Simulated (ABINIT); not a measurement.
Here is an ABINIT 10.8.3 (patched build) calculation.

The input run.abi:

```
# Datasets: one volume each
ndtset 7
getwfk -1
scalecart1 3*0.9795861087
scalecart2 3*0.9864848297
scalecart3 3*0.9932883884
scalecart4 3*1.0000000000
scalecart5 3*1.0066227096
scalecart6 3*1.0131594038
scalecart7 3*1.0196128224

# Pseudopotentials
pp_dirpath "./"
pseudos "80_Hg_20_1.9_2.5_pbe_n_v1.0.psp8, 34_Se_16_1.9_2.1_pbe_n_v1.0.psp8"

# Structure
acell 4.2977950161 4.2977950161 4.2977950161 Angstrom
rprim
     0.0000000000     0.7071067812     0.7071067812
     0.7071067812     0.0000000000     0.7071067812
     0.7071067812     0.7071067812     0.0000000000
ntypat 2
znucl 80 34
natom 2
typat 1 2
xred
     0.0000000000     0.0000000000     0.0000000000
     0.7500000000     0.7500000000     0.7500000000

# Plane-wave basis
ecut 34.0

# k points
kptopt 1
ngkpt 6 6 6
nshiftk 1
shiftk 0.0 0.0 0.0

# Exchange and correlation
ixc 11

# Bands and occupations
nband 22
occopt 3
tsmear 0.05 eV

# SCF cycle
nstep 100
tolvrs 1.0e-10

# Output
iomode 3
prtwf 1
prtden 0
prteig 0
prtebands 0
enunit 1
```

Potentials or basis: SPMS NC PBE v1.0.

Run with:

```console
$ abinit run.abi > log 2>&1
```

Estimate the equilibrium volume.

30.64 Å³/atom (rough: see the caveat).

Predict the bulk modulus.

43 GPa (rough).

Energy against volume, from the lowest point:
```tsv
volume (Å³/atom)	energy (meV/atom)
26.383	103.13
26.944	73.52
27.505	49.63
28.067	30.84
28.628	16.61
29.189	6.48
29.751	0.00
```

Caveat: pressures at fixed basis lie under the slope of the energies; the minimum lies near or beyond the end of the volumes run. The run has no spin-orbit coupling, so splittings on Hg are missing.

Cost: the PBE equation of state behind this (2 atoms in its input) took 5.9 min of wall time on one thread of Arm Neoverse V1. The host was shared with other jobs.
